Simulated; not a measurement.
Calculated field gradients at the nuclei for BF3

The cell is a computed structure from the Materials Project (it need not be an observed phase), atoms as given.

Space group P2_1/c (No. 14); a = 4.5765, b = 13.4811, c = 7.1278 Å, β = 108.43°.

```csv
site,Wyckoff,site symmetry,x,y,z
B1,4e,1,0.8614,0.8646,0.2340
B3,4e,1,0.5200,0.1160,0.2770
F9,4e,1,0.7451,0.7206,0.7706
F10,4e,1,0.0788,0.6349,0.6501
F12,4e,1,0.7578,0.5516,0.7858
F14,4e,1,0.7491,0.1484,0.4296
F16,4e,1,0.2791,0.4268,0.8045
F19,4e,1,0.5371,0.3720,0.5963
```

One atom of each set is listed.

Method: Kohn–Sham DFT, PBE, plane waves and PAW, scalar-relativistic, 420 eV cutoff, Γ-centred 5×2×3 k-points, Fermi–Dirac smearing 0.02 eV.

C_Q = eQV_zz/h, which is 24.18 MHz for Q = 1 b and V_zz = 10²¹ V/m²; η = (V_xx − V_yy)/V_zz.

¹¹B: I = 3/2, Q = 40.59 mb. Q values from Pyykkö, Mol. Phys. 116, 1328 (2018).

(1) Give the quadrupolar parameters of the distinct sites.

## Answers

(1) 

| site | atoms | first shell | V_xx, V_yy, V_zz (10²¹ V/m²) | η | C_Q (MHz) |
| --- | --- | --- | --- | --- | --- |
| B1 | 4 | 3 F at 1.31–1.33 Å | -1.12, -1.36, 2.48 | 0.09 | 2.43 |
| B3 | 4 | 3 F at 1.31–1.32 Å | -1.15, -1.34, 2.49 | 0.08 | 2.44 |
| F9 | 4 | 1 B at 1.33 Å | -3.57, -11.03, 14.60 | 0.51 | – |
| F10 | 4 | 1 B at 1.31 Å | -2.80, -10.88, 13.68 | 0.59 | – |
| F12 | 4 | 1 B at 1.32 Å | -3.50, -11.20, 14.70 | 0.52 | – |
| F14 | 4 | 1 B at 1.32 Å | -3.43, -11.01, 14.44 | 0.52 | – |
| F16 | 4 | 1 B at 1.31 Å | -2.90, -10.80, 13.70 | 0.58 | – |
| F19 | 4 | 1 B at 1.32 Å | -3.76, -10.36, 14.12 | 0.47 | – |

At F9, F10, F12, F14, F16 and F19 V_zz points along its bond to B (within 3°) in each case. At B1 and B3 V_zz stands upright on the plane through its three neighbours (within 1°) in each case.

F has no stable isotope with a ground-state quadrupole moment in the table, so no C_Q is given.

Timing: the run behind this (32 atoms in its input) took 1.9 min of wall time on one thread of Arm Neoverse V1. Launch command: `dft run input.yaml --threads 1 --pin off --max-ram 2560MiB --backend cpu --events-out ev --progress --plain --runs-dir out`. The host was shared with other jobs. The program was a development build.
